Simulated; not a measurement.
# Random displacements in SnS2

Theory: DFT LDA, scalar-relativistic, plane waves, PAW. Cutoff 420 eV, Γ-centred 12×12×4 k-points, Gaussian smearing of 0.05 eV. No spin polarisation. Energies are free energies at this smearing, counted from the undisturbed cell; pressure is positive in compression.

Zero of the scan (as given, not relaxed at this level; this form isn't the usual structure):

```yaml
crystal:
  lattice:
    - [3.67585, 0.00000, 0.00000]
    - [-1.83792, 3.18338, 0.00000]
    - [0.00000, 0.00000, 12.33895]
  atoms:
    - { symbol: Sn, position: [0.33333, 0.66667, 0.62501] }
    - { symbol: Sn, position: [0.66667, 0.33333, 0.12501] }
    - { symbol: S, position: [0.66667, 0.33333, 0.74340] }
    - { symbol: S, position: [0.33333, 0.66667, 0.24340] }
    - { symbol: S, position: [0.00000, 0.00000, 0.00659] }
    - { symbol: S, position: [0.00000, 0.00000, 0.50659] }
```

The cell holds layers and no dispersion correction was added, so their binding is poorly described.

The atoms are displaced (Å, in the unstrained cell):

```csv
atom,ux,uy,uz
Sn1,-0.305,-0.116,0.076
Sn2,0.150,-0.038,0.155
S3,0.014,0.314,-0.003
S4,0.128,-0.206,-0.070
S5,-0.007,-0.131,-0.181
S6,0.020,0.177,0.024
```

The cell is not strained.

Q: What are the energy change, the stress and the forces?

A: ΔE = 290.0 meV/atom; stress (xx, yy, zz, yz, xz, xy; compression positive) (4.40, 0.19, 2.43, -0.17, -4.98, 2.73) GPa.
| atom | Fx (eV/Å) | Fy | Fz |
| --- | --- | --- | --- |
| Sn1 | 3.63 | 2.35 | -2.88 |
| Sn2 | -0.22 | -0.87 | -4.50 |
| S3 | -3.50 | -1.73 | 3.15 |
| S4 | 0.18 | 0.91 | 2.13 |
| S5 | 0.03 | 0.03 | 2.37 |
| S6 | -0.12 | -0.69 | -0.28 |

Cost: 1 run of about 1.9 core-minutes, on Arm Neoverse V2 (shared hosts).